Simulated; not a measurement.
ZrS: how the k-point mesh moves the results

Computed with DFT r2SCAN, scalar-relativistic, plane waves, PAW.

```cif
data_structure
_symmetry_space_group_name_H-M 'P 1'
_symmetry_Int_Tables_number 1
_cell_length_a 3.6548
_cell_length_b 3.6397
_cell_length_c 3.6936
_cell_angle_alpha 60.423
_cell_angle_beta 60.138
_cell_angle_gamma 59.954
_cell_volume 34.88
loop_
_atom_site_label
_atom_site_type_symbol
_atom_site_fract_x
_atom_site_fract_y
_atom_site_fract_z
_atom_site_occupancy
Zr1 Zr 0.96531 0.01044 0.99769 1
S1 S 0.52237 0.46937 0.48833 1
```

```json
{
 "plane-wave cutoff": "500 eV",
 "occupation rule": "Gaussian smearing, 0.1 eV",
 "spin treatment": "unpolarised"
}
```

The atoms stay fixed while the k-point mesh is varied. ΔE is the energy extrapolated to zero smearing, less that of the reference run (10×10×10). The cell was strained and its atoms displaced at random, so that forces don't vanish. The meshes are Γ-centred. Pressure is positive in compression.

Times are rough; the reference took 32 s on 1 thread of Intel(R) Xeon(R) Platinum 8559C (Emerald Rapids), with other jobs on the host, peak memory 0.81 GiB.

| mesh | ΔE (meV/atom) | P (GPa) | largest change of a force component (eV/Å) | irreducible points | wall time (s) |
| --- | --- | --- | --- | --- | --- |
| 1×1×1 | ? | ? | ? | ? | ? |
| 2×2×2 | -153 | 5.31 | 2.322 | 8 | 2 |
| 4×4×4 | 19.4 | 5.20 | 0.327 | 36 | 3.6 |
| 6×6×6 | 17.7 | 5.58 | 0.112 | 112 | 7.9 |
| 10×10×10 | 0.00 | 5.36 | 0.000 | 504 | 32 |

(1) Fill in the withheld rows.

## Answers

(1) The withheld rows:

```csv
mesh,ΔE (meV/atom),P (GPa),largest change of a force component (eV/Å),irreducible points,wall time (s)
1×1×1,5780,58.22,11.798,1,2.2
```

7 further runs of this set didn't finish or converge.